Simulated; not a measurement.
Level of theory: DFT PBE, scalar-relativistic, plane waves, PAW. Settings: cutoff 420 eV, Γ-centred meshes spaced at most about 0.3 Å⁻¹, and about 0.25 Å⁻¹ or finer for metals (2π included), Gaussian smearing. No spin polarisation.

Temperature and zero-point effects are left out.

Question: Order these relaxed structures of Sn₄P₃ by energy, lowest first, with the energy over the lowest of them.
A.

```
Sn P
1.0
     3.73031   -3.79855    0.00000
     3.73031    3.79855    0.00000
     0.00000    0.00000    6.97241
Sn P
4 3
Direct
  0.28412 0.71588 0.74373
  0.71588 0.28412 0.74373
  0.28412 0.71588 0.25627
  0.71588 0.28412 0.25627
  0.31642 0.31642 0.00000
  0.68358 0.68358 0.00000
  0.00000 0.00000 0.00000
```

B.

```
Sn P
1.0
     4.23749    0.00000    0.00000
     0.00000    4.23749    0.00000
     0.00000    0.00000    9.68327
Sn P
4 3
Direct
  0.50000 0.00000 0.78207
  0.00000 0.50000 0.78207
  0.50000 0.00000 0.21793
  0.00000 0.50000 0.21793
  0.50000 0.00000 0.50000
  0.00000 0.50000 0.50000
  0.00000 0.00000 0.00000
```

Answer: A (0 meV/atom), B (171 meV/atom). Forms: A Cmmm; B P4/mmm. Counting P atoms around Sn (those within 1.25 times the shortest such distance or 1.15 times the sum of covalent radii; a plus sign parts nearer from farther groups): A has Sn 3; B has Sn 1+2. A holds P–P units of three or more atoms (shortest 2.36 Å); in B the shortest P–P distance is 3.00 Å. Both come from invented guesses. The lowest form computed isn't among them: it has space group R-3m (No. 166), 23.9 Å³/atom, is reached from a Materials Project cell and lies 271 meV/atom below the best shown. Even the lowest of the cells shown lies +0.23 eV/atom against the elements.

In Cmmm, P4/mmm an odd number of electrons in the primitive cell allows no gap without spin; a larger cell or a magnetic state could open one. Cells relaxed within their symmetry can be saddle points. Some types were kept out of the candidates beforehand, so the set may lack a known form.
